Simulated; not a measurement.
Input and command of a calculation (plane waves; scalar-relativistic PAW potentials unless the input names others):

```yaml
crystal:
  lattice:
    - [0.0, 3.3435, 3.3435]
    - [3.3435, 0.0, 3.3435]
    - [3.3435, 3.3435, 0.0]
  atoms:
    - { symbol: Li, position: [0.5, 0.5, 0.5] }
    - { symbol: Li, position: [0.25, 0.25, 0.25] }
    - { symbol: Li, position: [0.7000448632, 0.7377418872, 0.7178675041] }
    - { symbol: Pb, position: [0.0, 0.0, 0.0] }
basis:
  ecutwfc: 420
kpoints:
  mp_grid: { grid: [10, 10, 10] }
hamiltonian:
  xc: pbe
scf:
  max_iter: 60
output:
  forces: true
  eigenvalues: true
  stress: true
```

```bash
dft run input.yaml --threads 1 --pin off --max-ram 1331MiB --backend cpu --events-out ev --progress --plain --runs-dir out
```

Task: Will this input run?

Result: The program refuses it, because of no occupation method (scf.occupations: {"method": "gaussian", "width": 0.1} → not typed). With the sound run's settings it is accepted.

Abridged log:
```
Error: YAML parse error: `scf.occupations.method` is required: fixed only where the cell keeps a band gap throughout the run, explicit beside scf.occupations.values (under evaluate: without them), else a smearing such as fermi_dirac (scf.occupations.width is optional; its entry in the input reference gives the default)
```